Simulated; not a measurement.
Compressing SiO2

Method: DFT r2SCAN, scalar-relativistic, plane waves, PAW. Run with 500 eV cutoff, 6×6×6 k-mesh, Gaussian smearing of 0.02 eV, no spin polarisation.

The relaxed crystal:

```
CELL_PARAMETERS angstrom
3.97848 2.29698 2.61617
-3.97848 2.29698 2.61617
0.00000 -4.59395 2.61617
ATOMIC_POSITIONS crystal
Si 0.71533 0.28467 0.50000
Si 0.50000 0.71533 0.28467
Si 0.28467 0.50000 0.71533
O 0.30958 0.69042 0.50000
O 0.50000 0.30958 0.69042
O 0.69042 0.50000 0.30958
O 0.00000 0.33396 0.66604
O 0.66604 0.00000 0.33396
O 0.33396 0.66604 0.00000
```

Cell and atoms are relaxed at each pressure within the symmetry of the start, at zero temperature, so transitions that lower the symmetry aren't seen. The k-mesh given is that at zero pressure and may differ at others. a, b and c are the lengths of the cell vectors above. ΔH is E + PV over the energy at zero pressure. Gaps are generalised Kohn–Sham gaps over the whole zone.

```tsv
P (GPa)	V (Å³/atom)	V/V0	a (Å)	b (Å)	c (Å)	α (°)	β (°)	γ (°)	ΔH (eV/atom)	gap (eV)
-2	16.52	1.036	5.360	5.360	5.360	98.3	98.3	98.3	-0.203	6.26
0	15.94	1.000	5.287	5.287	5.287	97.6	97.6	97.6	0.000	6.35
2	15.39	0.966	5.217	5.217	5.217	97.0	97.0	97.0	0.196	6.36
5	?	?	?	?	?	?	?	?	?	?
10	13.54	0.850	4.974	4.974	4.974	94.5	94.5	94.5	0.916	6.14
20	?	?	?	?	?	?	?	?	?	?
```

Question: What stands in the row for 5 GPa?

Answer: V 14.64 Å³/atom; V/V0 0.919; a 5.120 Å; b 5.120 Å; c 5.120 Å; α 96.0 °; β 96.0 °; γ 96.0 °; ΔH 0.477 eV/atom; gap 6.31 eV.

Question: What stands in the row for 20 GPa?

Answer: V 11.88 Å³/atom; V/V0 0.746; a 4.748 Å; b 4.748 Å; c 4.748 Å; α 91.5 °; β 91.5 °; γ 91.5 °; ΔH 1.706 eV/atom; gap 5.57 eV.

This form isn't the usual stable structure of the compound.

Run times: 12 of the runs behind this (inputs of 9 atoms) took 24 s to 2.2 min of wall time each (median 59 s), on 2 threads of various AMD EPYC and Arm Neoverse processors. Of these: r2SCAN cell relaxation, 24 s. Launch command: `dft run input.yaml --threads 2 --pin off --max-ram 5120MiB --backend cpu --events-out ev --progress --plain --runs-dir out`. The hosts were shared with other jobs. The program was a development build.
